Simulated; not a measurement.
Input and command of a calculation (plane waves; scalar-relativistic PAW potentials unless the input names others):

```yaml
crystal:
  lattice:
    - [2.940230115, 0.0, 0.0]
    - [-1.4701150575, 2.5463139726, 0.0]
    - [0.0, 0.0, 28.7496335412]
  atoms:
    - { symbol: Au, position: [0.0, 0.0, 0.0] }
    - { symbol: Au, position: [0.3333333333, 0.6666666667, 0.0836456569] }
    - { symbol: Au, position: [0.6666666667, 0.3333333333, 0.1668337982] }
    - { symbol: Au, position: [1.0, 1.0, 0.25] }
    - { symbol: Au, position: [0.3333333333, 0.6666666667, 0.3331662018] }
    - { symbol: Au, position: [0.6666666667, 0.3333333333, 0.4163543431] }
    - { symbol: Au, position: [0.3333333333, 0.6666666667, 0.9163543431] }
    - { symbol: Au, position: [0.6666666667, 0.3333333333, 0.8331662018] }
    - { symbol: Au, position: [1.0, 1.0, 0.75] }
    - { symbol: Au, position: [0.3333333333, 0.6666666667, 0.6668337982] }
    - { symbol: Au, position: [0.6666666667, 0.3333333333, 0.5836456569] }
    - { symbol: Au, position: [1.0, 1.0, 0.5] }
basis:
  ecutwfc: 420
kpoints:
  mp_grid: { grid: [21, 21, 4] }
hamiltonian:
  xc: pbe
  pseudopotentials: { kind: nc }
scf:
  occupations: { method: gaussian, width: 0.1 }
  max_iter: 80
output:
  forces: true
  eigenvalues: true
  stress: true
magnetization:
  spin_polarized: true
  spin_orbit: true
```

```bash
dft run input.yaml --threads 2 --pin off --max-ram 5120MiB --backend cpu --events-out ev --progress --plain --runs-dir out
```

Question: Will this input run?

Answer: The program refuses it, because of spin-orbit coupling on scalar files and without noncollinear: true (magnetization: not typed → {"spin_polarized": true, "spin_orbit": true}; hamiltonian.pseudopotentials: not typed → {"kind": "nc"}). Without those keys it is accepted.

Abridged log:
```
Error: 2 input errors — fix all and re-run
  1. inconsistent input (magnetization.spin_orbit, magnetization.noncollinear): true requires noncollinear: true — spin–orbit coupling acts on 2-spinor wavefunctions; set both flags
  2. inconsistent input (magnetization.spin_orbit, hamiltonian.pseudopotentials.kind): true requires a fully-relativistic hamiltonian.pseudopotentials.kind (nc_fr or paw_fr), or kind: all_electron without datasets and paw, which then solves Dirac's equation on LAPW. paw_fr resolves this project's PAW files (source: dft) by j as it reads them
```